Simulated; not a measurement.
YOF (started from an entry of an open crystallographic database), relaxed with r2SCAN. Space group R-3m (No. 166), trigonal; conventional cell a = 3.797 Å, c = 18.903 Å, 13.11 Å³ an atom. Around Y lie 4 O at 2.26–2.27 Å and 4 F at 2.42–2.43 Å; around O lie 4 Y at 2.26–2.27 Å; around F lie 4 Y at 2.42–2.43 Å.

The axes x, y and z are those of this cell:
```
CELL_PARAMETERS angstrom
1.89830 1.09598 6.30098
-1.89830 1.09598 6.30098
0.00000 -2.19196 6.30098
ATOMIC_POSITIONS crystal
Y 0.24153 0.24153 0.24153
Y 0.75847 0.75847 0.75847
O 0.12126 0.12126 0.12126
O 0.87874 0.87874 0.87874
F 0.36955 0.36955 0.36955
F 0.63045 0.63045 0.63045
```

Unstrained: With PBE the valence top lies at k = (-0.042, 0.286, -3/8) and the conduction bottom at k = (-0.010, 0.328, -0.344), 5.022 eV higher; the smallest vertical gap, at k = (-0.010, 0.328, -0.344), is 5.023 eV. Least and direct gap differ so little that the kind isn't settled. r2SCAN gives an indirect gap of 5.493 eV, from k = (-0.042, 0.286, -3/8) to k = (-0.010, 0.328, -0.344); the least direct gap is 5.494 eV at k = (-0.010, 0.328, -0.344). Least and direct gap differ so little that the kind isn't settled. HSE06 gives an indirect gap of 6.642 eV, from k = (-0.042, 0.286, -3/8) to k = (-0.010, 0.328, -0.344); the least direct gap is 6.643 eV at k = (-0.010, 0.328, -0.344). Least and direct gap differ so little that the kind isn't settled. Meshes: PBE 8×8×8, r2SCAN 8×8×8, HSE06 4×4×4. Strains are changes of length per length, and xy shears are angles. After each strain the atoms were relaxed again with r2SCAN within the symmetry that the strain leaves, so tilts or polar shifts that break it weren't tested; points keep the names that they have in the unstrained zone. The values are computed, spin-unpolarised, and not measurements.

Q: Estimate what uniaxial -2.74 % along z, other directions held does to the gap.

A: PBE: the gap goes from 5.022 to 5.019 eV (-0.003 eV); the edges go from (-0.042, 0.286, -3/8) → (-0.010, 0.328, -0.344) to (-0.026, 0.302, -0.359) → Γ–S₀ (0.99). r2SCAN: the gap goes from 5.493 to 5.489 eV (-0.004 eV); the edges go from (-0.042, 0.286, -3/8) → (-0.010, 0.328, -0.344) to (-0.026, 0.302, -0.359) → Γ–S₀ (0.99). HSE06: the gap goes from 6.642 to 6.642 eV (0.000 eV); the edges go from (-0.042, 0.286, -3/8) → (-0.010, 0.328, -0.344) to (-0.026, 0.302, -0.359) → Γ–S₀ (0.99). The r2SCAN energy rises by 7.2 meV an atom.

Q: Apply xy shear, engineering strain (angle) -2.37 %. How far does the gap move, against the unstrained cell?

A: PBE: the gap goes from 5.022 to 5.013 eV (-0.009 eV); the edges go from (-0.042, 0.286, -3/8) → (-0.010, 0.328, -0.344) to (0.052, 0.385, -0.281) → (-0.005, 0.328, -1/3). r2SCAN: the gap goes from 5.493 to 5.484 eV (-0.009 eV); the edges go from (-0.042, 0.286, -3/8) → (-0.010, 0.328, -0.344) to (0.052, 0.385, -0.281) → (-0.005, 0.328, -1/3). HSE06: the gap goes from 6.642 to 6.635 eV (-0.007 eV); the edges go from (-0.042, 0.286, -3/8) → (-0.010, 0.328, -0.344) to (0.052, 0.385, -0.281) → (-0.005, 0.328, -1/3). The r2SCAN energy rises by 1.6 meV an atom.

Q: Apply biaxial -1.17 % in x and y, z held. How far does the gap move, against the unstrained cell?

A: PBE: the gap goes from 5.022 to 5.096 eV (+0.074 eV); the edges go from (-0.042, 0.286, -3/8) → (-0.010, 0.328, -0.344) to (-0.036, 0.292, -0.370) → (-0.016, 0.323, -0.349). r2SCAN: the gap goes from 5.493 to 5.572 eV (+0.079 eV); the edges go from (-0.042, 0.286, -3/8) → (-0.010, 0.328, -0.344) to (-0.036, 0.292, -0.370) → (-0.016, 0.323, -0.349). HSE06: the gap goes from 6.642 to 6.725 eV (+0.083 eV); the edges go from (-0.042, 0.286, -3/8) → (-0.010, 0.328, -0.344) to (-0.036, 0.292, -0.370) → (-0.016, 0.323, -0.349). The r2SCAN energy rises by 4.1 meV an atom.

Where an edge lies off the special points, it is a point of the mesh or the k point where a search put PBE's edge or least direct gap, reused for the other functionals, whose own edges may lie a little apart.

Coordinates of k points refer to the reciprocal vectors of the primitive cell of the runs.

The meshes of the hybrids are coarse, so their gaps aren't converged to the digits shown.

Wall-clock times with 6 atoms in the input: PBE single point (4 runs), 3.5 to 12 s each; r2SCAN single point (4 runs), 6.5 to 21 s each; HSE06 single point (4 runs), 91 s to 2.2 min each. They ran on 4 threads of Intel Xeon at 2.7 GHz. Launch command: `dft run input.yaml --threads 4 --pin off --max-ram 4608MiB --backend cpu --events-out ev --progress --plain --runs-dir out`. This isn't a like-for-like benchmark. The hosts were shared, so the times are rough. The program was a development build.
